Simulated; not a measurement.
## How the vibrations of FeO change with volume

Level of theory: DFT PBE+U, scalar-relativistic, plane waves, PAW. Settings: 420 eV plane-wave cutoff, Γ-centred 12×12×12 mesh, Gaussian smearing of 0.02 eV. U_eff = 5.3 eV on Fe d. Collinear spin, site moments 3.5, 0.2 μB. Phonons by linear response, acoustic sum rule imposed.

Relaxed structure:
```cif
data_structure
_symmetry_space_group_name_H-M 'R-3m:H'
_symmetry_Int_Tables_number 166
_cell_length_a 3.1691
_cell_length_b 3.1691
_cell_length_c 7.4484
_cell_angle_alpha 90.000
_cell_angle_beta 90.000
_cell_angle_gamma 120.000
_cell_volume 64.78
loop_
_atom_site_label
_atom_site_type_symbol
_atom_site_symmetry_multiplicity
_atom_site_Wyckoff_symbol
_atom_site_fract_x
_atom_site_fract_y
_atom_site_fract_z
_atom_site_occupancy
Fe1 Fe 3 a 0.00000 0.00000 0.00000 1
O1 O 3 b 0.33333 0.66667 0.16667 1
```

The magnetic state is the one reached from the starting moments and may not be the lowest.

Cells at 0.98 and 1.02 times the equilibrium volume were relaxed in shape and atoms as far as symmetry leaves them free; γ = −d ln ν / d ln V, modes matched by rank.

(1) Give the optical frequencies at Γ without the LO field (cm⁻¹) at the three volumes and the mode Grüneisen parameters.

(2) What pressures hold the two strained cells, and what bulk modulus follows?

(3) How does the gap respond?

(4) And the dielectric constants (a third of the trace)?

Answers

(1)
| 0.98 V | V | 1.02 V | γ | degeneracy |
| --- | --- | --- | --- | --- |
| 261 | 243 | 224 | 3.76 | 1 |
| 310 | 292 | 275 | 3.00 | 2 |

(2) 3.27 GPa at 0.98 V and -2.93 GPa at 1.02 V, so B = −dP/d ln V ≈ 155 GPa.

(3) It is 0.94, 0.87 and 0.81 eV at 0.98, 1 and 1.02 V: dE_g/d ln V = -3.4 eV.

(4) ε∞: 5.02, 5.04, 5.06; ε0: 17.1, 18.6, 20.4, in order of rising volume.

Wall-clock times, where recorded: PBE+U cell relaxation (2 atoms), 40 s; PBE+U fixed-volume relaxation (2 runs, 2 atoms), 45 to 48 s each; PBE+U phonon run (3 runs), 8 to 8.8 min each. They ran on one thread of Arm Neoverse V2. Launch command: `dft run input.yaml --threads 1 --pin off --max-ram 3072MiB --backend cpu --events-out ev --progress --plain --runs-dir out`. The times give a sense of scale, and aren't a controlled comparison. The hosts were shared, and the program was a development build.
